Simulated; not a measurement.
## MgRh: strain energy, fitted

MgRh, Pm-3m, a = 3.122 Å. The structure is a COD entry; whether it is the stable form wasn't checked. The program: PBE, PAW, 420 eV, Γ-centred 14×14×14 mesh on 2 atoms, Gaussian smearing 0.10 eV; no spin polarisation. Series: uniaxial strain along c, with a, b and atoms relaxed; x is the strain in per cent. y is the free energy over the unstrained cell, V0 = 15.219 Å³/atom.

| x (%) | y (meV/atom) |
| --- | --- |
| -4.5 | 12.14 |
| -3.0 | ? |
| -1.5 | 1.20 |
| 0.0 | 0.00 |
| 1.5 | 1.09 |
| 3.0 | 4.11 |
| 4.5 | 8.80 |

Q: Fit y = c2 x² + c3 x³ to the other rows, turn c2 into a modulus, and predict the missing energy.

A: Least squares on the rows shown. y = 0.5165 x² − 0.01839 x³. In eV per unit strain² c2 is 5.165; this is Young's modulus along the axis (E = ½ Y V0 ε²): 2 × 5.165 × 160.2 / (15.219) = 109 GPa. At x = -3.0 the fit asked for gives 5.15 meV/atom. The run gave 5.09 meV/atom, so the fit is 0.06 meV/atom too high, a small miss on the scale of the series.

Wall time of the runs with 2 atoms in the input, where recorded: PBE single point, 1.8 s; PBE cell relaxation (6 runs), 15 to 21 s each. They ran on one thread (processor not recorded). Each time covers all that its run computed. The program was a development build.
